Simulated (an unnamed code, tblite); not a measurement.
# TiNCl with GFN1-xTB from a Python script

These are simulated results from tblite 0.8.0, not measurements. The cell began as a measured structure and was relaxed with r2SCAN+rVV10 in plane waves (unnamed code). All runs are without spin polarisation.

It is orthorhombic, Pmmn (No. 59); conventional cell a = 3.254 Å, b = 3.922 Å, c = 7.800 Å, 16.59 Å³ an atom. Ti is surrounded by 4 N at 1.99–2.00 Å and 2 Cl at 2.45 Å and 4 Ti at 2.98 Å; N is surrounded by 4 Ti at 1.99–2.00 Å; Cl is surrounded by 2 Ti at 2.45 Å.

tblite solves periodic systems at the zone centre alone, so the script builds a cluster of 3×3×1 conventional cells (54 atoms), which folds in a coarse mesh of k points.

Input script:

```python
import json
from ase import Atoms
from ase.build import make_supercell
from ase.units import Bohr, GPa, Hartree
from tblite.interface import Calculator

atoms = Atoms(['Ti', 'Ti', 'N', 'N', 'Cl', 'Cl'],
              cell=[[3.2540613, 0.0, 0.0], [0.0, 3.92187526, 0.0], [0.0, 0.0, 7.8004743]],
              scaled_positions=[[0.0, 0.5, 0.099103008], [0.5, 0.0, 0.900896992], [0.5, 0.5, 0.952118669], [0.0, 0.0, 0.047881331], [0.5, 0.5, 0.33354393], [0.0, 0.0, 0.66645607]],
              pbc=True)
cluster = make_supercell(atoms, [[3, 0, 0], [0, 3, 0], [0, 0, 1]])
calc = Calculator('GFN1-xTB', cluster.numbers, cluster.positions / Bohr, lattice=cluster.cell[:] / Bohr, periodic=cluster.pbc)
calc.set('temperature', 0.02 / Hartree)
calc.set('max-iter', 150)
res = calc.singlepoint()
levels = res.get('orbital-energies') * Hartree
nv = round(res.get('orbital-occupations').sum() / 2)
cells = len(cluster) // len(atoms)
out = {'energy_per_cell': res.get('energy') * Hartree / cells, 'homo': levels[nv - 1], 'lumo': levels[nv],
       'stress': (-res.get('virial') * Hartree / cluster.get_volume() / GPa).tolist(), 'charges': res.get('charges')[:len(atoms)].tolist(), 'electrons': 2 * nv / cells}
json.dump(out, open('results.json', 'w'))
for key, value in out.items():
    print(key, value)
```

Command: `python run.py`.

Output:

```
------------------------------------------------------------
  cycle        total energy    energy error   density error
------------------------------------------------------------
      1     -134.2611004108  -1.3426983E+02   1.1716841E+00
      2     -163.9906834591  -2.9729583E+01   2.4851078E+00
      3     -157.8245108136   6.1661726E+00   4.8405269E-01
      4     -157.9058177114  -8.1306898E-02   4.0384421E-01
      5     -158.1759049669  -2.7008726E-01   2.0179737E-01
      6     -158.6184376093  -4.4253264E-01   1.5208156E-01
      7     -158.5869900060   3.1447603E-02   1.6556544E-01
      8     -158.6202832522  -3.3293246E-02   1.5133202E-01
      9     -158.7529551051  -1.3267185E-01   7.9949973E-02
     10     -158.7924593459  -3.9504241E-02   3.4776234E-02
     11     -158.8015503278  -9.0909819E-03   1.1964452E-02
     12     -158.8025415624  -9.9123460E-04   1.1156010E-03
     13     -158.8025818873  -4.0324896E-05   8.0786527E-04
     14     -158.8025851411  -3.2537498E-06   4.4042787E-04
     15     -158.8025931099  -7.9688082E-06   2.2473146E-04
     16     -158.8025935875  -4.7756157E-07   1.0967570E-04
     17     -158.8025936416  -5.4154128E-08   9.0677602E-05
     18     -158.8025938039  -1.6224919E-07   5.8124279E-05
     19     -158.8025938791  -7.5216576E-08   1.2930875E-05
------------------------------------------------------------

energy_per_cell -480.1376315237997
homo -10.169288825807968
lumo -9.737792314954154
stress [[-2.7151207078244375, 2.416084588735724e-07, -4.163650838155383e-07], [2.4160845952357105e-07, -6.646837243204947, 6.779921372583679e-07], [-4.163650830357952e-07, 6.779921371796314e-07, -7.532514157888484]]
charges [0.612200543607615, 0.6122155505282949, -0.49783834766244484, -0.4978453718536229, -0.11437650978043526, -0.11437659147295764]
electrons 32.0
```

The cycle table is in hartree for the whole cluster, and the lines after it are in eV (the energy for one cell). The printed stress is in GPa and positive in compression, and the pressure is its mean diagonal.

GFN1-xTB gives a gap of 0.43 eV. On the same cell, plane-wave PBE (unnamed code, 8×6×4 k points and the special points) gives a gap of 0.61 eV and r2SCAN a gap of 0.88 eV; on shared hosts these took about 10 and 25 core-seconds on the 6-atom cell. Semilocal gaps usually lie below measured ones. xTB was fitted to molecules, so gaps, charges and pressures of solids can be far off, and the gap also depends on the size of the cluster.

The same script was run on cells scaled at fixed shape and fractional coordinates:

| volume (Å³/atom) | energy (meV/atom) | pressure (GPa, positive in compression) | gap (eV) |
| --- | --- | --- | --- |
| 14.60 | -1.7 | 6.89 | 0.38 |
| 15.60 | -20.1 | -0.52 | 0.41 |
| 16.59 | 0.0 | -5.63 | 0.43 |
| 17.59 | 46.7 | -9.17 | 0.45 |
| 18.58 | 111.8 | -11.61 | 0.46 |

A Birch-Murnaghan fit puts the minimum at 15.51 Å³/atom, 6.5 % below the given cell, with a bulk modulus of 98.3 GPa at fixed shape.

xTB was fitted mostly to molecules, and a small cluster samples few k points, so gaps, pressures and kinks along a curve can be far from a solid's.
